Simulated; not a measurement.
## Sr4Cl6O — quadrupolar parameters

The cell is a computed structure from the Materials Project (it need not be an observed phase).

Space group P6_3mc (No. 186); a = 9.5017, c = 7.2381 Å, γ = 120.00°.

```
site  Wyckoff  site symmetry       x       y       z
 Sr1       6c            .m.  0.3934  0.1967  0.3951
 Sr7       2b            3m.  0.6667  0.3333  0.8262
 Cl9       6c            .m.  0.7181  0.8591  0.2858
Cl13       6c            .m.  0.4663  0.9326  0.6075
   O       2b            3m.  0.3333  0.6667  0.9998
```

One atom of each set is listed.

All values are calculated (DFT, PBE, plane waves and PAW, scalar-relativistic, 420 eV cutoff, Γ-centred 3×3×3 k-points, Fermi–Dirac smearing 0.02 eV), not measured.

V_zz is the principal component of the electric field gradient with the largest magnitude, η = (V_xx − V_yy)/V_zz and C_Q = eQV_zz/h. ν_Q = 3|C_Q|/[2I(2I − 1)].

⁸⁷Sr: I = 9/2, Q = 305.0 mb; ³⁷Cl: I = 3/2, Q = -63.93 mb; 17O: I = 5/2, Q = -25.58 mb. Quadrupole moments are those of Pyykkö's year-2017 table.

```json
{"site": "Sr1", "atoms": "6", "first shell": "1 O at 2.37 Å, 7 Cl at 2.97–3.30 Å", "C_Q (MHz)": "-64.4", "η": "0.07", "ν_Q (MHz)": "2.68"}
{"site": "Sr7", "atoms": "2", "first shell": "1 O at 2.36 Å, 6 Cl at 2.99–3.18 Å", "C_Q (MHz)": "-80.9", "η": "0.00", "ν_Q (MHz)": "3.37"}
{"site": "Cl9", "atoms": "6", "first shell": "4 Sr at 2.97–3.18 Å", "C_Q (MHz)": "2.16", "η": "0.13", "ν_Q (MHz)": "1.08"}
{"site": "Cl13", "atoms": "6", "first shell": "6 Sr at 2.99–3.66 Å", "C_Q (MHz)": "-2.81", "η": "0.10", "ν_Q (MHz)": "1.40"}
{"site": "O", "atoms": "2", "first shell": "4 Sr at 2.36–2.37 Å", "C_Q (MHz)": "-0.257", "η": "0.00", "ν_Q (MHz)": "0.039"}
```

An axis of threefold or higher order runs through Sr7 and O, so V_zz lies along it and η is zero. At Sr1 V_zz points along its shortest bond, to O (within 3°).

Without spin–orbit coupling (the program notes it for Sr) the gradients can shift by some per cent, and by up to a factor of two, as the program warns.

The run behind this (22 atoms in its input) took 41 s of wall time on one thread of AMD EPYC 9R14 (Zen 4). Command: `dft run input.yaml --threads 1 --pin off --max-ram 2560MiB --backend cpu --events-out ev --progress --plain --runs-dir out`. The host was shared, so the time is rough. The program was a development build.
